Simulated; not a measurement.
# How far is PAW off for NaInSe2?

```
Na In Se
1.0
     1.98600    1.14662    6.96333
    -1.98600    1.14662    6.96333
     0.00000   -2.29324    6.96333
Na In Se
1 1 2
Direct
  0.50000 0.50000 0.50000
  0.00000 0.00000 0.00000
  0.26000 0.26000 0.26000
  0.74000 0.74000 0.74000
```

Atoms are numbered in the order listed.

The cell is COD entry 1537426, as deposited and not checked against the literature; nothing was relaxed.

Spin–orbit coupling is left out, though it moves levels of the heavy atoms by tenths of an eV or more.

Methods: DFT, PBE, PAW with the program's default frozen-core files, scalar-relativistic; DFT, PBE, all-electron PAW with datasets made for the crystal, scalar-relativistic; DFT, PBE, all-electron LAPW, scalar-relativistic.

For PAW: a Γ-centred 9×9×9 k mesh, Fermi–Dirac smearing of 0.01 eV, cutoff 420 eV, no spin polarisation. The crystal-made all-electron datasets (AE datasets) take a cutoff of 320 eV at this cell. LAPW targets a basis error of 0.5 meV/atom. The runs share mesh, smearing and spin set-up. Plane-wave (PAW) pressures include the program's estimate of the Pulay term.

Stress and pressure are positive in compression.

Levels count from the top of the valence band.

```tsv
quantity	PAW	AE datasets	LAPW
pressure (GPa)	2.59	2.60	2.60
stress xx (GPa)	2.66	2.67	2.67
stress zz (GPa)	2.46	2.47	2.47
force on Se3, z (eV/Å)	-0.276	-0.275	-0.275
band gap (eV)	1.112	1.112	1.112
highest filled level at H2 (eV)	-0.849	-0.849	-0.849
lowest empty level at H2 (eV)	2.411	2.411	2.411
highest filled level at L (eV)	-0.382	-0.382	-0.382
lowest empty level at L (eV)	1.783	1.784	1.784
highest filled level at F (eV)	-0.245	-0.245	-0.245
lowest empty level at F (eV)	1.112	1.112	1.112
```

Time and hardware: 3 timed runs behind this (inputs of 4 atoms) needed 35 to 85 s of wall time each, on one thread (processor not recorded). The program was a development build.
